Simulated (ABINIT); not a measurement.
# TaSe2 (P-3m1) in ABINIT: notebook, part 3 of 3

ABINIT 10.8.3 (patched build).

### 5 Band structure, BLYP

Contents of run.abi:

```
# Datasets: ground state, then fixed potential
ndtset 2

# Pseudopotentials
pp_dirpath "./"
pseudos "Ta.GGA_PBE-JTH.xml, Se.GGA_PBE-JTH.xml"

# Structure
acell 3*1.0
rprim
     6.6326508515     0.0000000000     0.0000000000
    -3.3163254259     5.7440441319     0.0000000000
     0.0000000000     0.0000000000    12.4714343589
ntypat 2
znucl 73 34
natom 3
typat 1 2 2
xred
     0.0000000000     0.0000000000     0.0000000000
     0.3333333333     0.6666666667     0.2466072700
     0.6666666667     0.3333333333     0.7533927300

# Plane-wave basis
ecut 15.0
pawecutdg 30.0

# Exchange and correlation
ixc -106131

# Bands and occupations
occopt 3
tsmear 0.05 eV

# SCF cycle
nstep 100

# Output
iomode 3
prtwf 0
prteig 0
prtebands 0
enunit 1
prtden1 1
prtvha1 1
prtvclmb1 1
prtpot1 1

# Dataset 1
kptopt1 1
ngkpt1 9 9 4
nshiftk1 1
shiftk1 0.0 0.0 0.0
nband1 17
tolvrs1 1.0e-9

# Dataset 2: bands along G-M-K-G-A-L-H-A
iscf2 -2
getden2 1
nband2 21
nbdbuf2 2
tolwfr2 1.0e-12
kptopt2 -7
ndivsm2 6
prteig2 1
prtvol2 -3
kptbounds2
     0.0000000000     0.0000000000     0.0000000000
     0.5000000000     0.0000000000     0.0000000000
     0.3333333333     0.3333333333     0.0000000000
     0.0000000000     0.0000000000     0.0000000000
     0.0000000000     0.0000000000     0.5000000000
     0.5000000000     0.0000000000     0.5000000000
     0.3333333333     0.3333333333     0.5000000000
     0.0000000000     0.0000000000     0.5000000000
```

Potentials or basis: JTH PAW PBE v2.0.

Run with:

```
$ abinit run.abi > log 2>&1
```

run.abo:

```text
.Version 10.8.3 of ABINIT
 DATASET    1 : space group P-3 m 1 (#164); Bravais hP (primitive hexag.)
================================================================================
 Values of the parameters that define the memory need for DATASET  1.
     intxc =       0    ionmov =       0      iscf =      17    lmnmax =      18
     lnmax =       6     mgfft =      45  mpssoang =       3    mqgrid =    3075
     natom =       3  nloc_mem =       2    nspden =       1   nspinor =       1
    nsppol =       1      nsym =      12    n1xccc =       1    ntypat =       2
    occopt =       3   xclevel =       2
       mpw =        1331          nfft =       25920          nkpt =          43
 PAW method is used; the additional fine FFT grid is defined by:
   mgfftf=        64    nfftf =     82944
================================================================================
================================================================================

 DATASET    2 : space group P-3 m 1 (#164); Bravais hP (primitive hexag.)
================================================================================
 Values of the parameters that define the memory need for DATASET  2.
     intxc =       0    ionmov =       0      iscf =      -2    lmnmax =      18
     lnmax =       6     mgfft =      45  mpssoang =       3    mqgrid =    3075
     natom =       3  nloc_mem =       2    nspden =       1   nspinor =       1
    nsppol =       1      nsym =      12    n1xccc =       1    ntypat =       2
    occopt =       3   xclevel =       2
       mpw =        1332          nfft =       25920          nkpt =          79
 PAW method is used; the additional fine FFT grid is defined by:
   mgfftf=        64    nfftf =     82944
================================================================================
================================================================================

--------------------------------------------------------------------------------
------------- Echo of variables that govern the present computation ------------
--------------------------------------------------------------------------------
 -outvars: echo values of preprocessed input variables --------
            acell      1.0000000000E+00  1.0000000000E+00  1.0000000000E+00 Bohr
              amu      1.80947900E+02  7.89600000E+01
             ecut      1.50000000E+01 Hartree
           enunit           1
           getden1          0
           getden2          1
             iscf1         17
             iscf2         -2
              ixc     -106131
           jdtset        1    2
           kptopt1          1
           kptopt2         -7
         kptrlatt        9    0    0      0    9    0      0    0    4
          kptrlen1     4.98857374E+01
          kptrlen2     3.00000000E+01
            natom           3
            nband1         17
            nband2         21
           nbdbuf1          0
           nbdbuf2          2
           ndtset           2
           ndivsm1          0
           ndivsm2          6
            ngfft          24      24      45
          ngfftdg          36      36      64
             nkpt1         43
             nkpt2         79
            nstep         100
             nsym          12
           ntypat           2
           occopt           3
        pawecutdg      3.00000000E+01 Hartree
         pawxcdev           0
        prtebands           0
           prteig1          0
           prteig2          1
           prtpot1          1
[... 904 lines left out ...]
 -1.4650E-01 -6.5533E-02 -6.5533E-02 -6.3734E-02  4.3234E-02  4.3234E-02
  5.7444E-02  5.7444E-02  7.8802E-02  2.0128E-01  2.0128E-01  2.6123E-01
  2.7747E-01  3.5882E-01  3.9915E-01

--- !ResultsGS
iteration_state: {dtset: 2, }
comment   : Summary of ground state results
lattice_vectors:
- [  6.6326509,   0.0000000,   0.0000000, ]
- [ -3.3163254,   5.7440441,   0.0000000, ]
- [  0.0000000,   0.0000000,  12.4714344, ]
lattice_lengths: [   6.63265,    6.63265,   12.47143, ]
lattice_angles: [ 90.000,  90.000, 120.000, ] # degrees, (23, 13, 12)
lattice_volume:   4.7513969E+02
convergence: {deltae:  0.000E+00, res2:  0.000E+00, residm:  9.975E-13, diffor:  0.000E+00, }
etotal    :  -7.81171492E+01
entropy   :   0.00000000E+00
fermie    :   5.31765706E-02
cartesian_stress_tensor: null
pressure_GPa: null
xred      :
- [  0.0000E+00,   0.0000E+00,   0.0000E+00, Ta]
- [  3.3333E-01,   6.6667E-01,   2.4661E-01, Se]
- [  6.6667E-01,   3.3333E-01,   7.5339E-01, Se]
cartesian_forces: null
force_length_stats: {min: null, max: null, mean: null, }
...

 Integrated electronic density in atomic spheres:
 ------------------------------------------------
 Atom  Sphere_radius  Integrated_density
    1        2.41973         10.49427929
    2        2.21132          4.04586252
    3        2.21132          4.04586252

================================================================================

 ----iterations are completed or convergence reached----

 Mean square residual over all n,k,spin=   57.166E-14; max=  99.748E-14
 reduced coordinates (array xred) for    3 atoms
       0.000000000000      0.000000000000      0.000000000000
       0.333333333333      0.666666666667      0.246607270000
       0.666666666667      0.333333333333      0.753392730000

 cartesian coordinates (angstrom) at end:
    1      0.00000000000000     0.00000000000000     0.00000000000000
    2     -0.00000000005292     2.02641150064032     1.62750905439015
    3      1.75492383802807     1.01320575032016     4.97208979113516
 length scales=  1.000000000000  1.000000000000  1.000000000000 bohr
              =  0.529177210544  0.529177210544  0.529177210544 angstroms
 Eigenvalues (   eV  ) for nkpt=  79  k points:
 kpt#   1, nband= 21, wtk=  1.00000, kpt=  0.0000  0.0000  0.0000 (reduced coord)
 -67.53453  -33.97058  -33.97058  -33.91446  -13.22716  -11.91351   -4.82508   -1.80194
  -1.80194    0.10556    1.26807    1.26807    1.41495    1.57276    1.57276    5.25358
   5.25358    5.76829    6.91624   10.77088   10.77092
 kpt#   2, nband= 21, wtk=  1.00000, kpt=  0.0385  0.0000  0.0000 (reduced coord)
 -67.53449  -33.97318  -33.97125  -33.91407  -13.20858  -11.90973   -4.79961   -1.85895
  -1.79232    0.13693    0.93845    1.07157    1.44260    1.74951    1.76741    5.16287
   5.24595    5.88468    7.07330   10.68284   10.84359
 kpt#   3, nband= 21, wtk=  1.00000, kpt=  0.0769  0.0000  0.0000 (reduced coord)
 -67.53421  -33.98026  -33.97297  -33.91277  -13.15342  -11.89856   -4.72387   -2.00852
  -1.76504    0.19406    0.42344    0.78476    1.42538    1.95049    2.04767    4.97405
   5.22925    6.20434    7.45612   10.48718   11.05570
 kpt#   4, nband= 21, wtk=  1.00000, kpt=  0.1154  0.0000  0.0000 (reduced coord)
 -67.53372  -33.99176  -33.97550  -33.91044  -13.06342  -11.88042   -4.60007   -2.20777
  -1.72504   -0.20611    0.27472    0.50894    1.37837    2.10877    2.31011    4.81313
   5.21897    6.64972    7.92803   10.29517   11.48686
 kpt#   5, nband= 21, wtk=  1.00000, kpt=  0.1538  0.0000  0.0000 (reduced coord)
[... 285 lines left out ...]
  -1.72001   -0.98250   -0.17413    0.33545    1.76364    2.17105    2.82693    4.77175
   5.29104    8.03110    8.06153   10.03283   10.06696
 kpt#  77, nband= 21, wtk=  1.00000, kpt=  0.0444  0.0444  0.5000 (reduced coord)
 -67.53426  -33.98051  -33.97293  -33.91294  -12.99358  -12.14562   -3.89414   -2.34590
  -1.74922   -1.20651    0.36866    0.67581    1.75001    1.96298    2.53717    5.06726
   5.39784    7.58534    7.81628    9.93199   10.35751
 kpt#  78, nband= 21, wtk=  1.00000, kpt=  0.0222  0.0222  0.5000 (reduced coord)
 -67.53441  -33.97276  -33.97098  -33.91424  -13.04834  -12.16221   -3.96306   -2.05564
  -1.77397   -1.47027    0.87558    0.99170    1.68410    1.72292    2.26404    5.35032
   5.45813    7.24678    7.62218    9.81656   10.70563
 kpt#  79, nband= 21, wtk=  1.00000, kpt=  0.0000  0.0000  0.5000 (reduced coord)
 -67.53457  -33.97046  -33.97046  -33.91496  -13.06681  -12.16782   -3.98643   -1.78325
  -1.78325   -1.73428    1.17645    1.17645    1.56314    1.56314    2.14430    5.47698
   5.47698    7.10830    7.55039    9.76392   10.86132

== END DATASET(S) ==============================================================
================================================================================

 -outvars: echo values of variables after computation  --------
            acell      1.0000000000E+00  1.0000000000E+00  1.0000000000E+00 Bohr
           etotal1    -7.8117149155E+01
            fcart1     6.7661364047E-30  2.5391799385E-28 -0.0000000000E+00
                      -1.5562113731E-28  1.3672507361E-28  1.0748771291E-02
                       1.4885500090E-28 -3.9064306745E-28 -1.0748771291E-02
            rprim      6.6326508515E+00  0.0000000000E+00  0.0000000000E+00
                      -3.3163254259E+00  5.7440441319E+00  0.0000000000E+00
                       0.0000000000E+00  0.0000000000E+00  1.2471434359E+01
           strten1    -2.0202669866E-04 -2.0202669902E-04 -1.8385091529E-04
                       0.0000000000E+00  0.0000000000E+00  3.9755407038E-13
           xangst      0.0000000000E+00  0.0000000000E+00  0.0000000000E+00
                      -5.2918182048E-11  2.0264115006E+00  1.6275090544E+00
                       1.7549238380E+00  1.0132057503E+00  4.9720897911E+00
             xred      0.0000000000E+00  0.0000000000E+00  0.0000000000E+00
                       3.3333333333E-01  6.6666666667E-01  2.4660727000E-01
                       6.6666666667E-01  3.3333333333E-01  7.5339273000E-01
 Calculation completed.
```

Wall time 70 s (1 thread of Arm Neoverse V2, shared host); peak memory 0.14 GiB.

Results:

```yaml
Free_energy: -2125.6759 eV
Largest_force: 0.553 eV/Å
Band_gap_on_the_k_mesh: none (metal or under the smearing width)
Valence_electrons_inside_the_program's_atomic_spheres: Ta 10.49; Se 4.05
```

Forces on the atoms (eV/Å):
```
Ta   0.000  0.000  0.000
Se   0.000  0.000  0.553
Se   0.000  0.000 -0.553
```

Levels at the corners of the path, in eV from the Fermi level:
```tsv
point	band 10	band 11	band 12	band 13	band 14	band 15
Γ	-1.34	-0.18	-0.18	-0.03	0.13	0.13
M	-3.32	-3.01	-1.66	-0.83	1.99	2.50
K	-3.38	-3.38	-3.05	1.22	1.72	1.72
Γ	-1.34	-0.18	-0.18	-0.03	0.13	0.13
A	-3.18	-0.27	-0.27	0.12	0.12	0.70
L	-3.40	-2.15	-1.48	-1.11	1.99	2.49
H	-3.42	-3.24	-3.24	1.23	1.23	1.24
A	-3.18	-0.27	-0.27	0.12	0.12	0.70
```

Caveat: the cutoff is too short for stress, so the log's stress isn't used; the PAW data sets were made with another functional, which shifts forces and pressure a little; spin-orbit coupling is left out, which moves the levels of the heavy elements; this functional lacks dispersion, which binds the layers, so the pressure and a relaxed spacing across them are unreliable.

### 6 Overview

```csv
task,level,cutoff (eV),fine-grid cutoff,gap on the mesh (eV),largest force (eV/Å)
band structure,revPBE,408,816.342 eV,none,0.36
equation of state,PBE,272,544.228 eV,-,-
band structure,BLYP,408,816.342 eV,none,0.55
```

Alike in all rows: potentials or basis JTH PAW PBE v2.0; no spin polarisation; cell as given; k mesh 9 × 9 × 4; smearing fermi-dirac 0.05 eV.

Caveats: this functional lacks dispersion, which binds the layers, so the pressure and a relaxed spacing across them are unreliable; the PAW data sets were made with another functional, which shifts forces and pressure a little (some runs); spin-orbit coupling is left out, which moves the levels of the heavy elements (some runs); pressures at fixed basis lie under the slope of the energies (some runs).

Total energies depend on the potentials used, so only differences within one code and one set of settings carry meaning.
